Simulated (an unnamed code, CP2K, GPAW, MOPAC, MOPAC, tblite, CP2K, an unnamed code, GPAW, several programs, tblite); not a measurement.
# CdIn2Se4: cheap methods against density-functional theory

Aim: run CdIn2Se4 through methods of unlike cost and see what each gets.

Computed with MOPAC, tblite, CP2K, the unnamed code, GPAW (versions at each run) (no spin polarisation, static lattice; gaps from single points on the cell relaxed beforehand with r²SCAN, unless a step's input says otherwise).

## Step 1: The structure to begin with

It takes space group I-4 (No. 82, tetragonal). The conventional cell has a = 5.941 Å, b = 5.941 Å, c = 11.659 Å, α = 90.00°, β = 90.00°, γ = 90.00°. Cd (site symmetry -4) has 4 Se at 2.67 Å in its first shell of neighbours. In (site symmetry -4) has 4 Se at 2.61 Å in its first shell of neighbours. Se (site symmetry 1) is surrounded by 2 In at 2.61 Å and 1 Cd at 2.67 Å.

As a file:

```xyz
7
Lattice="-2.9706 2.9706 5.8293 2.9706 -2.9706 5.8293 2.9706 2.9706 -5.8293" Properties=species:S:1:pos:R:3 pbc="T T T"
Cd    0.0000    0.0000    0.0000
In    0.0000    0.0000    5.8293
In    2.9706    0.0000    2.9146
Se    1.4092    4.3276    1.5852
Se    1.3570    1.5614    4.2441
Se    1.6137    1.4092   -1.5852
Se    1.5614   -1.3570    7.4145
```

The structure type (database structure) is imposed and need not be the compound's stable one.

## Step 2: PM6 (semi-empirical, MOPAC 23.2.5)

The gap of PM6 and PM7 is a difference of Hartree-Fock-like orbital energies, with no screening; it often comes out too large, and it hangs on the parameters.

File run.mop:

```
PM6 1SCF GRADIENTS AUX(PRECISION=6) THREADS=1
crystal as a cluster of 2x2x1 conventional cells

Cd 0.000000 1 0.000000 1 0.000000 1
In 0.000000 1 0.000000 1 5.829297 1
In 2.970647 1 0.000000 1 2.914649 1
Se 1.409243 1 4.327638 1 1.585178 1
Se 1.356991 1 1.561405 1 4.244120 1
Se 1.613656 1 1.409243 1 10.073417 1
Se 1.561405 1 10.525598 1 7.414475 1
Cd 5.941294 1 0.000000 1 0.000000 1
In 5.941294 1 0.000000 1 5.829297 1
In 8.911942 1 0.000000 1 2.914649 1
Se 7.350537 1 4.327638 1 1.585178 1
Se 7.298285 1 1.561405 1 4.244120 1
Se 7.554951 1 1.409243 1 10.073417 1
Se 7.502699 1 10.525598 1 7.414475 1
Cd 0.000000 1 5.941294 1 0.000000 1
In 0.000000 1 5.941294 1 5.829297 1
In 2.970647 1 5.941294 1 2.914649 1
Se 1.409243 1 10.268932 1 1.585178 1
Se 1.356991 1 7.502699 1 4.244120 1
Se 1.613656 1 7.350537 1 10.073417 1
Se 1.561405 1 4.584303 1 7.414475 1
Cd 2.970647 1 2.970647 1 5.829297 1
In 2.970647 1 2.970647 1 0.000000 1
In 5.941294 1 2.970647 1 8.743946 1
Se 4.379890 1 7.298285 1 7.414475 1
Se 4.327638 1 4.532052 1 10.073417 1
Se 4.584303 1 4.379890 1 4.244120 1
Se 4.532052 1 1.613656 1 1.585178 1
Cd 5.941294 1 5.941294 1 0.000000 1
In 5.941294 1 5.941294 1 5.829297 1
In 8.911942 1 5.941294 1 2.914649 1
Se 7.350537 1 10.268932 1 1.585178 1
Se 7.298285 1 7.502699 1 4.244120 1
Se 7.554951 1 7.350537 1 10.073417 1
Se 7.502699 1 4.584303 1 7.414475 1
Cd 8.911942 1 2.970647 1 5.829297 1
In 8.911942 1 2.970647 1 0.000000 1
In 11.882589 1 2.970647 1 8.743946 1
Se 10.321184 1 7.298285 1 7.414475 1
Se 10.268932 1 4.532052 1 10.073417 1
Se 10.525598 1 4.379890 1 4.244120 1
Se 10.473346 1 1.613656 1 1.585178 1
Cd 2.970647 1 8.911942 1 5.829297 1
In 2.970647 1 8.911942 1 0.000000 1
In 5.941294 1 8.911942 1 8.743946 1
Se 4.379890 1 1.356991 1 7.414475 1
Se 4.327638 1 10.473346 1 10.073417 1
Se 4.584303 1 10.321184 1 4.244120 1
Se 4.532052 1 7.554951 1 1.585178 1
Cd 8.911942 1 8.911942 1 5.829297 1
In 8.911942 1 8.911942 1 0.000000 1
In 11.882589 1 8.911942 1 8.743946 1
Se 10.321184 1 1.356991 1 7.414475 1
Se 10.268932 1 10.473346 1 10.073417 1
Se 10.525598 1 10.321184 1 4.244120 1
Se 10.473346 1 7.554951 1 1.585178 1
Tv 11.882589 1 0.000000 1 0.000000 1
Tv 0.000000 1 11.882589 1 0.000000 1
Tv 0.000000 1 0.000000 1 11.658595 1
```

On the command line:

```sh
$ mopac run.mop
```

The log of the run, cut to the lines that bear on the results:

```text
[...]
           Empirical Formula: Cd8 In16 Se32  =    56 atoms
[...]
     SCF FIELD WAS ACHIEVED
[...]
                                                       MOPAC v23.2.5 Linux
          FINAL HEAT OF FORMATION =       -453.39336 KCAL/MOL =   -1896.99783 KJ/MOL
          H.o.F. per unit cell    =        -56.67417 KCAL, for 8 unit cells, unit cell = Cd1 In2 Se4
          GRADIENT NORM           =        369.52021          =       49.37921 PER ATOM
          IONIZATION POTENTIAL    =          9.606514 EV
          HOMO LUMO ENERGIES (EV) =         -9.607 -6.196
          NO. OF FILLED LEVELS    =        128
          MOLECULAR WEIGHT        =       5263.1200         POINT GROUP:  C1
          VOLUME OF UNIT CELL     =       1646.146 CUBIC ANGSTROMS
          DENSITY                 =          5.309 GRAMS/CC
                              A   =         11.883 ANGSTROMS
                              B   =         11.883 ANGSTROMS
                              C   =         11.659 ANGSTROMS
[...]
                             CARTESIAN COORDINATES
   1   Cd        0.000000000     0.000000000     0.000000000
   2   In        0.000000000     0.000000000     5.829297000
   3   In        2.970647000     0.000000000     2.914649000
   4   Se        1.409243000     4.327638000     1.585178000
   5   Se        1.356991000     1.561405000     4.244120000
   6   Se        1.613656000     1.409243000    10.073417000
   7   Se        1.561405000    10.525598000     7.414475000
   8   Cd        5.941294000     0.000000000     0.000000000
   9   In        5.941294000     0.000000000     5.829297000
  10   In        8.911942000     0.000000000     2.914649000
  11   Se        7.350537000     4.327638000     1.585178000
  12   Se        7.298285000     1.561405000     4.244120000
  13   Se        7.554951000     1.409243000    10.073417000
[...]
 * JOB ENDED NORMALLY *
[...]
```

Gap 3.41 eV. The 56 atoms of the cluster fold only a few k-points onto the zone centre, so gap and energy may not be converged in the cluster's size.

## Step 3: PM7 (semi-empirical, MOPAC 23.2.5)

File run.mop:

```
PM7 1SCF GRADIENTS AUX(PRECISION=6) THREADS=1
crystal as a cluster of 2x2x1 conventional cells

Cd 0.000000 1 0.000000 1 0.000000 1
In 0.000000 1 0.000000 1 5.829297 1
In 2.970647 1 0.000000 1 2.914649 1
Se 1.409243 1 4.327638 1 1.585178 1
Se 1.356991 1 1.561405 1 4.244120 1
Se 1.613656 1 1.409243 1 10.073417 1
Se 1.561405 1 10.525598 1 7.414475 1
Cd 5.941294 1 0.000000 1 0.000000 1
In 5.941294 1 0.000000 1 5.829297 1
In 8.911942 1 0.000000 1 2.914649 1
Se 7.350537 1 4.327638 1 1.585178 1
Se 7.298285 1 1.561405 1 4.244120 1
Se 7.554951 1 1.409243 1 10.073417 1
Se 7.502699 1 10.525598 1 7.414475 1
Cd 0.000000 1 5.941294 1 0.000000 1
In 0.000000 1 5.941294 1 5.829297 1
In 2.970647 1 5.941294 1 2.914649 1
Se 1.409243 1 10.268932 1 1.585178 1
Se 1.356991 1 7.502699 1 4.244120 1
Se 1.613656 1 7.350537 1 10.073417 1
Se 1.561405 1 4.584303 1 7.414475 1
Cd 2.970647 1 2.970647 1 5.829297 1
In 2.970647 1 2.970647 1 0.000000 1
In 5.941294 1 2.970647 1 8.743946 1
Se 4.379890 1 7.298285 1 7.414475 1
Se 4.327638 1 4.532052 1 10.073417 1
Se 4.584303 1 4.379890 1 4.244120 1
Se 4.532052 1 1.613656 1 1.585178 1
Cd 5.941294 1 5.941294 1 0.000000 1
In 5.941294 1 5.941294 1 5.829297 1
In 8.911942 1 5.941294 1 2.914649 1
Se 7.350537 1 10.268932 1 1.585178 1
Se 7.298285 1 7.502699 1 4.244120 1
Se 7.554951 1 7.350537 1 10.073417 1
Se 7.502699 1 4.584303 1 7.414475 1
Cd 8.911942 1 2.970647 1 5.829297 1
In 8.911942 1 2.970647 1 0.000000 1
In 11.882589 1 2.970647 1 8.743946 1
Se 10.321184 1 7.298285 1 7.414475 1
Se 10.268932 1 4.532052 1 10.073417 1
Se 10.525598 1 4.379890 1 4.244120 1
Se 10.473346 1 1.613656 1 1.585178 1
Cd 2.970647 1 8.911942 1 5.829297 1
In 2.970647 1 8.911942 1 0.000000 1
In 5.941294 1 8.911942 1 8.743946 1
Se 4.379890 1 1.356991 1 7.414475 1
Se 4.327638 1 10.473346 1 10.073417 1
Se 4.584303 1 10.321184 1 4.244120 1
Se 4.532052 1 7.554951 1 1.585178 1
Cd 8.911942 1 8.911942 1 5.829297 1
In 8.911942 1 8.911942 1 0.000000 1
In 11.882589 1 8.911942 1 8.743946 1
Se 10.321184 1 1.356991 1 7.414475 1
Se 10.268932 1 10.473346 1 10.073417 1
Se 10.525598 1 10.321184 1 4.244120 1
Se 10.473346 1 7.554951 1 1.585178 1
Tv 11.882589 1 0.000000 1 0.000000 1
Tv 0.000000 1 11.882589 1 0.000000 1
Tv 0.000000 1 0.000000 1 11.658595 1
```

On the command line:

```sh
$ mopac run.mop
```

The log of the run, cut to the lines that bear on the results:

```text
[...]
           Empirical Formula: Cd8 In16 Se32  =    56 atoms
[...]
     SCF FIELD WAS ACHIEVED
[...]
                                                       MOPAC v23.2.5 Linux
          FINAL HEAT OF FORMATION =        -31.08364 KCAL/MOL =    -130.05395 KJ/MOL
          H.o.F. per unit cell    =         -3.88546 KCAL, for 8 unit cells, unit cell = Cd1 In2 Se4
          GRADIENT NORM           =        223.41476          =       29.85505 PER ATOM
          IONIZATION POTENTIAL    =          8.605023 EV
          HOMO LUMO ENERGIES (EV) =         -8.605 -2.817
          NO. OF FILLED LEVELS    =        128
          MOLECULAR WEIGHT        =       5263.1200         POINT GROUP:  C1
          VOLUME OF UNIT CELL     =       1646.146 CUBIC ANGSTROMS
          DENSITY                 =          5.309 GRAMS/CC
                              A   =         11.883 ANGSTROMS
                              B   =         11.883 ANGSTROMS
                              C   =         11.659 ANGSTROMS
[...]
 * JOB ENDED NORMALLY *
[...]
```

Gap 5.79 eV. The 56 atoms of the cluster fold only a few k-points onto the zone centre, so gap and energy may not be converged in the cluster's size.

Further single points at scaled volumes (the reference cell, shape and fractional coordinates held; logs not shown):

| volume (Å³/atom) | energy (meV/atom, from the lowest) |
| --- | --- |
| 25.87 | 140.9 |
| 27.63 | 40.3 |
| 29.40 | 0.0 |
| 31.16 | 5.2 |
| 32.92 | 44.4 |

A third-order Birch-Murnaghan fit gives V₀ = 30.03 Å³ an atom and B₀ = 63 GPa, with shape and fractional coordinates held.

## Step 4: PBE/DZVP (small basis, CP2K 2026.2)

A small atomic basis brings errors of its own in gap and pressure, and the grid adds noise to the pressure.

File run.inp:

```
&GLOBAL
 PROJECT run
 RUN_TYPE ENERGY_FORCE
 PRINT_LEVEL LOW
&END GLOBAL
&FORCE_EVAL
 METHOD QS
 STRESS_TENSOR ANALYTICAL
 &DFT
  BASIS_SET_FILE_NAME BASIS_MOLOPT
  POTENTIAL_FILE_NAME GTH_POTENTIALS
  &QS
   EXTRAPOLATION USE_GUESS
  &END QS
  &MGRID
   CUTOFF 350
   REL_CUTOFF 50
  &END MGRID
  &XC
   &XC_FUNCTIONAL PBE
   &END XC_FUNCTIONAL
  &END XC
  &KPOINTS
   SCHEME MONKHORST-PACK 5 5 5
   SYMMETRY F
   FULL_GRID F
  &END KPOINTS
  &SCF
   ADDED_MOS 13
   EPS_SCF 1e-6
   MAX_SCF 80
   &DIAGONALIZATION
   &END DIAGONALIZATION
   &MIXING
    METHOD BROYDEN_MIXING
    ALPHA 0.3
   &END MIXING
   &SMEAR
    METHOD FERMI_DIRAC
    ELECTRONIC_TEMPERATURE [K] 232
   &END SMEAR
   &PRINT
    &ITERATION_INFO
    &END ITERATION_INFO
   &END PRINT
  &END SCF
  &PRINT
   &BAND_STRUCTURE
    FILE_NAME bands.bs
    ADDED_MOS 6
    &KPOINT_SET
     UNITS B_VECTOR
     SPECIAL_POINT 0.00000000 0.00000000 0.00000000
     NPOINTS 0
    &END KPOINT_SET
    &KPOINT_SET
     UNITS B_VECTOR
     SPECIAL_POINT 0.00000000 0.00000000 0.50000000
     NPOINTS 0
    &END KPOINT_SET
    &KPOINT_SET
     UNITS B_VECTOR
     SPECIAL_POINT 0.25000000 0.25000000 0.25000000
     NPOINTS 0
    &END KPOINT_SET
    &KPOINT_SET
     UNITS B_VECTOR
     SPECIAL_POINT 0.00000000 0.50000000 0.00000000
     NPOINTS 0
    &END KPOINT_SET
    &KPOINT_SET
     UNITS B_VECTOR
     SPECIAL_POINT 0.50000000 0.50000000 -0.50000000
     NPOINTS 0
    &END KPOINT_SET
    &KPOINT_SET
     UNITS B_VECTOR
     SPECIAL_POINT 0.31492467 0.68507533 -0.31492467
     NPOINTS 0
    &END KPOINT_SET
    &KPOINT_SET
     UNITS B_VECTOR
     SPECIAL_POINT -0.31492467 0.31492467 0.31492467
     NPOINTS 0
    &END KPOINT_SET
    &KPOINT_SET
     UNITS B_VECTOR
     SPECIAL_POINT -0.12984933 0.12984933 0.50000000
     NPOINTS 0
    &END KPOINT_SET
    &KPOINT_SET
     UNITS B_VECTOR
     SPECIAL_POINT 0.50000000 0.50000000 -0.12984933
     NPOINTS 0
    &END KPOINT_SET
    &KPOINT_SET
     UNITS B_VECTOR
     SPECIAL_POINT 0.25000000 0.00000000 0.00000000
     NPOINTS 0
    &END KPOINT_SET
    &KPOINT_SET
     UNITS B_VECTOR
     SPECIAL_POINT 0.00000000 0.25000000 0.00000000
     NPOINTS 0
    &END KPOINT_SET
    &KPOINT_SET
     UNITS B_VECTOR
     SPECIAL_POINT 0.00000000 0.00000000 0.25000000
     NPOINTS 0
    &END KPOINT_SET
    &KPOINT_SET
     UNITS B_VECTOR
     SPECIAL_POINT 0.25000000 0.25000000 0.00000000
     NPOINTS 0
    &END KPOINT_SET
    &KPOINT_SET
     UNITS B_VECTOR
     SPECIAL_POINT 0.25000000 0.00000000 0.25000000
     NPOINTS 0
    &END KPOINT_SET
    &KPOINT_SET
     UNITS B_VECTOR
     SPECIAL_POINT 0.00000000 0.25000000 0.25000000
     NPOINTS 0
    &END KPOINT_SET
   &END BAND_STRUCTURE
  &END PRINT
 &END DFT
 &SUBSYS
  &CELL
   A 7.18541567 0.00000000 0.00000000
   B 2.27282881 6.81648352 0.00000000
   C -4.72912224 -3.40824176 4.20112953
  &END CELL
  &COORD
   SCALED
   Cd 0.00000000 0.00000000 0.00000000
   In 0.50000000 0.50000000 0.00000000
   In 0.25000000 0.75000000 0.50000000
   Se 0.86436634 0.37316100 0.96559444
   Se 0.62683900 0.59243343 0.49120534
   Se 0.10122809 0.13563366 0.50879466
   Se 0.40756657 0.89877191 0.03440556
  &END COORD
  &KIND Cd
   BASIS_SET DZVP-MOLOPT-SR-GTH
   POTENTIAL GTH-PBE
  &END KIND
  &KIND In
   BASIS_SET DZVP-MOLOPT-SR-GTH
   POTENTIAL GTH-PBE
  &END KIND
  &KIND Se
   BASIS_SET DZVP-MOLOPT-SR-GTH
   POTENTIAL GTH-PBE
  &END KIND
 &END SUBSYS
 &PRINT
  &STRESS_TENSOR
  &END STRESS_TENSOR
  &FORCES
  &END FORCES
 &END PRINT
&END FORCE_EVAL
```

On the command line:

```sh
$ cp2k.psmp -i run.inp
```

The log of the run, cut to the lines that bear on the results:

```text
[...]
 CP2K| version string:                                       CP2K version 2026.2
[...]
                             - Atoms:                                          7
[...]
                             - Spherical basis functions:                    127
[...]
 Number of electrons:                                                         62
[...]
  *** SCF run converged in    13 steps ***
[...]
  Overlap energy of the core charge distribution:               0.00000000371855
  Self energy of the core charge distribution:               -333.40980117689401
  Core Hamiltonian energy:                                     98.36103477418739
  Hartree energy:                                              68.30834399183931
  Exchange-correlation energy:                                -29.82452570498548
  Electronic entropic energy:                                  -0.00000000000005
  Fermi energy:                                                 0.12728992702903
  Total energy:                                              -196.56494811213435
  Total energy (extrapolated to T->0):                       -196.56494811213432
[...]
 ENERGY| Total FORCE_EVAL ( QS ) energy [hartree]           -196.564941218072761
[...]
```

Wall time 29 s (2 threads of Arm Neoverse V2, shared host); peak memory 0.59 GiB.

Gap 1.03 eV; pressure 2.3 GPa.

Further single points at scaled volumes (the reference cell, shape and fractional coordinates held; logs not shown):

| volume (Å³/atom) | energy (meV/atom, from the lowest) |
| --- | --- |
| 25.87 | 151.7 |
| 27.63 | 54.1 |
| 29.40 | 8.3 |
| 31.16 | 0.0 |
| 32.92 | 18.6 |

A third-order Birch-Murnaghan fit gives V₀ = 30.74 Å³ an atom and B₀ = 46 GPa, with shape and fractional coordinates held.

## Step 5: PBE/SZV (small basis, CP2K 2026.2)

File run.inp:

```
&GLOBAL
 PROJECT run
 RUN_TYPE ENERGY_FORCE
 PRINT_LEVEL LOW
&END GLOBAL
&FORCE_EVAL
 METHOD QS
 STRESS_TENSOR ANALYTICAL
 &DFT
  BASIS_SET_FILE_NAME BASIS_MOLOPT
  POTENTIAL_FILE_NAME GTH_POTENTIALS
  &QS
   EXTRAPOLATION USE_GUESS
  &END QS
  &MGRID
   CUTOFF 350
   REL_CUTOFF 50
  &END MGRID
  &XC
   &XC_FUNCTIONAL PBE
   &END XC_FUNCTIONAL
  &END XC
  &KPOINTS
   SCHEME MONKHORST-PACK 5 5 5
   SYMMETRY F
   FULL_GRID F
  &END KPOINTS
  &SCF
   ADDED_MOS 13
   EPS_SCF 1e-6
   MAX_SCF 80
   &DIAGONALIZATION
   &END DIAGONALIZATION
   &MIXING
    METHOD BROYDEN_MIXING
    ALPHA 0.3
   &END MIXING
   &SMEAR
    METHOD FERMI_DIRAC
    ELECTRONIC_TEMPERATURE [K] 232
   &END SMEAR
   &PRINT
    &ITERATION_INFO
    &END ITERATION_INFO
   &END PRINT
  &END SCF
  &PRINT
   &BAND_STRUCTURE
    FILE_NAME bands.bs
    ADDED_MOS 6
    &KPOINT_SET
     UNITS B_VECTOR
     SPECIAL_POINT 0.00000000 0.00000000 0.00000000
     NPOINTS 0
    &END KPOINT_SET
    &KPOINT_SET
     UNITS B_VECTOR
     SPECIAL_POINT 0.00000000 0.00000000 0.50000000
     NPOINTS 0
    &END KPOINT_SET
    &KPOINT_SET
     UNITS B_VECTOR
     SPECIAL_POINT 0.25000000 0.25000000 0.25000000
     NPOINTS 0
    &END KPOINT_SET
    &KPOINT_SET
     UNITS B_VECTOR
     SPECIAL_POINT 0.00000000 0.50000000 0.00000000
     NPOINTS 0
    &END KPOINT_SET
    &KPOINT_SET
     UNITS B_VECTOR
     SPECIAL_POINT 0.50000000 0.50000000 -0.50000000
     NPOINTS 0
    &END KPOINT_SET
    &KPOINT_SET
     UNITS B_VECTOR
     SPECIAL_POINT 0.31492467 0.68507533 -0.31492467
     NPOINTS 0
    &END KPOINT_SET
    &KPOINT_SET
     UNITS B_VECTOR
     SPECIAL_POINT -0.31492467 0.31492467 0.31492467
     NPOINTS 0
    &END KPOINT_SET
    &KPOINT_SET
     UNITS B_VECTOR
     SPECIAL_POINT -0.12984933 0.12984933 0.50000000
     NPOINTS 0
    &END KPOINT_SET
    &KPOINT_SET
     UNITS B_VECTOR
     SPECIAL_POINT 0.50000000 0.50000000 -0.12984933
     NPOINTS 0
    &END KPOINT_SET
    &KPOINT_SET
     UNITS B_VECTOR
     SPECIAL_POINT 0.25000000 0.00000000 0.00000000
     NPOINTS 0
    &END KPOINT_SET
    &KPOINT_SET
     UNITS B_VECTOR
     SPECIAL_POINT 0.00000000 0.25000000 0.00000000
     NPOINTS 0
    &END KPOINT_SET
    &KPOINT_SET
     UNITS B_VECTOR
     SPECIAL_POINT 0.00000000 0.00000000 0.25000000
     NPOINTS 0
    &END KPOINT_SET
    &KPOINT_SET
     UNITS B_VECTOR
     SPECIAL_POINT 0.25000000 0.25000000 0.00000000
     NPOINTS 0
    &END KPOINT_SET
    &KPOINT_SET
     UNITS B_VECTOR
     SPECIAL_POINT 0.25000000 0.00000000 0.25000000
     NPOINTS 0
    &END KPOINT_SET
    &KPOINT_SET
     UNITS B_VECTOR
     SPECIAL_POINT 0.00000000 0.25000000 0.25000000
     NPOINTS 0
    &END KPOINT_SET
   &END BAND_STRUCTURE
  &END PRINT
 &END DFT
 &SUBSYS
  &CELL
   A 7.18541567 0.00000000 0.00000000
   B 2.27282881 6.81648352 0.00000000
   C -4.72912224 -3.40824176 4.20112953
  &END CELL
  &COORD
   SCALED
   Cd 0.00000000 0.00000000 0.00000000
   In 0.50000000 0.50000000 0.00000000
   In 0.25000000 0.75000000 0.50000000
   Se 0.86436634 0.37316100 0.96559444
   Se 0.62683900 0.59243343 0.49120534
   Se 0.10122809 0.13563366 0.50879466
   Se 0.40756657 0.89877191 0.03440556
  &END COORD
  &KIND Cd
   BASIS_SET SZV-MOLOPT-SR-GTH
   POTENTIAL GTH-PBE
  &END KIND
  &KIND In
   BASIS_SET SZV-MOLOPT-SR-GTH
   POTENTIAL GTH-PBE
  &END KIND
  &KIND Se
   BASIS_SET SZV-MOLOPT-SR-GTH
   POTENTIAL GTH-PBE
  &END KIND
 &END SUBSYS
 &PRINT
  &STRESS_TENSOR
  &END STRESS_TENSOR
  &FORCES
  &END FORCES
 &END PRINT
&END FORCE_EVAL
```

On the command line:

```sh
$ cp2k.psmp -i run.inp
```

The log of the run, cut to the lines that bear on the results:

```text
[...]
 CP2K| version string:                                       CP2K version 2026.2
[...]
                             - Atoms:                                          7
[...]
                             - Spherical basis functions:                     43
[...]
 Number of electrons:                                                         62
[...]
  *** SCF run converged in    12 steps ***
[...]
  Overlap energy of the core charge distribution:               0.00000000371855
  Self energy of the core charge distribution:               -333.40980117689401
  Core Hamiltonian energy:                                     99.03520603203705
  Hartree energy:                                              67.82933333793227
  Exchange-correlation energy:                                -29.90673107306792
  Electronic entropic energy:                                  -0.00000000000075
  Fermi energy:                                                 0.14512168657339
  Total energy:                                              -196.45199287627483
  Total energy (extrapolated to T->0):                       -196.45199287627446
[...]
 ENERGY| Total FORCE_EVAL ( QS ) energy [hartree]           -196.451998680482404
[...]
```

It took 9.7 s on 2 threads of Arm Neoverse V2, shared host; peak memory 0.44 GiB.

Gap 1.09 eV; pressure 5.9 GPa.

Further single points at scaled volumes (the reference cell, shape and fractional coordinates held; logs not shown):

| volume (Å³/atom) | energy (meV/atom, from the lowest) |
| --- | --- |
| 25.87 | 298.8 |
| 27.63 | 147.5 |
| 29.40 | 57.5 |
| 31.16 | 12.3 |
| 32.92 | 0.0 |

A third-order Birch-Murnaghan fit gives V₀ = 32.85 Å³ an atom and B₀ = 41 GPa, with shape and fractional coordinates held.

[end of part 1 of 2]
